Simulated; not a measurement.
ThTe, one cell by several methods

```yaml
crystal:
  lattice:
    - [3.82700, 0.00000, 0.00000]
    - [0.00000, 3.82700, 0.00000]
    - [0.00000, 0.00000, 3.82700]
  atoms:
    - { symbol: Th, position: [0.00000, 0.00000, 0.00000] }
    - { symbol: Te, position: [0.50000, 0.50000, 0.50000] }
```

Atom numbers follow the list: Th1, Te2.

The conventional cell has a = 3.827 Å, b = 3.827 Å, c = 3.827 Å, α = 90.00°, β = 90.00°, γ = 90.00°. Th (atom 1) has 8 Te at 3.31 Å as nearest neighbours. Around Te (atom 2) lie 8 Th at 3.31 Å.

The cell is COD entry 9008792, as deposited and not checked against the literature; nothing was relaxed.

No spin–orbit coupling, which matters for the heavy atoms here.

Levels of theory: DFT, LDA, PAW with the program's default frozen-core files, scalar-relativistic; DFT, LDA, all-electron LAPW, scalar-relativistic.

For PAW: a Γ-centred 9×9×9 k mesh, Fermi–Dirac smearing of 0.05 eV, cutoff 420 eV, no spin polarisation; the PAW files were made with PBE, and the program remakes their frozen cores for this functional. LAPW targets a basis error of 0.5 meV/atom. The runs share mesh, smearing and spin set-up. Plane-wave (PAW) pressures include the program's estimate of the Pulay term.

Stress and pressure are positive in compression.

Levels count from the Fermi level.

| quantity | PAW | LAPW |
| --- | --- | --- |
| pressure (GPa) | -3.39 | ? |
| highest filled level at X (eV) | -1.115 | -1.118 |
| lowest empty level at X (eV) | 0.226 | 0.231 |
| highest filled level at R (eV) | -5.876 | -5.877 |
| lowest empty level at R (eV) | ? | ? |

(1) What belongs in the row "pressure (GPa)", column "LAPW"?

(2) Give the missing entry: row "lowest empty level at R (eV)", column "PAW".

(3) Give the missing entry: row "lowest empty level at R (eV)", column "LAPW".

Answers

(1) -3.32.

(2) 1.420.

(3) 1.431.

Timing: of two timed runs behind this (inputs of 2 atoms), the shorter needed 5.8 s of wall time and the longer 15 s, on one thread (processor not recorded). The program was a development build.
